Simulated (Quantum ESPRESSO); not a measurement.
CuCl2:

```xyz
3
Lattice="-2.2549 2.2549 6.8599 2.2549 -2.2549 6.8599 2.2549 2.2549 -6.8599" Properties=species:S:1:pos:R:3 pbc="T T T"
Cu    0.0000    0.0000    0.0000
Cl    2.2549    0.0000    0.0000
Cl    0.0000    2.2549    0.0000
```

Measurements of this composition are mostly on another form, of space group No. 12.

Base run:

```yaml
Program: Quantum ESPRESSO 7.5
Functional: LDA
Potentials_or_basis: GBRV 1.5 LDA
Cutoff: 762 eV
Density_cutoff: 6095 eV
k_mesh: 8 × 8 × 8
Occupations: fermi-dirac, width 0.05 eV
Spin: no spin polarisation
```

Its results: band gap on the k mesh none (metal or under the smearing width); pressure -1.9 GPa.

Task: The run is repeated on the same cell with these changes: functional from LDA to PBEsol; potentials or basis from GBRV 1.5 LDA to GBRV 1.5 PBEsol. What comes out?

Result: Band gap on the k mesh none (metal or under the smearing width); pressure -0.9 GPa.

Caveats: an odd number of electrons without spin polarisation forces a metal; a magnetic or distorted state may lie lower; the run has no spin polarisation; semilocal functionals often make such compounds metallic where correlation or magnetic order opens a gap, which also shifts bond lengths.

Not every run made on this cell is shown here.

Wall times with 3 atoms in the input: PBEsol band structure, 11 min; LDA band structure, 12 min. They ran on 2 MPI ranks of Intel Xeon Platinum 8259CL (Skylake/Cascade Lake). Each time covers all that its run computed. The hosts were shared with other jobs, which can slow a run.
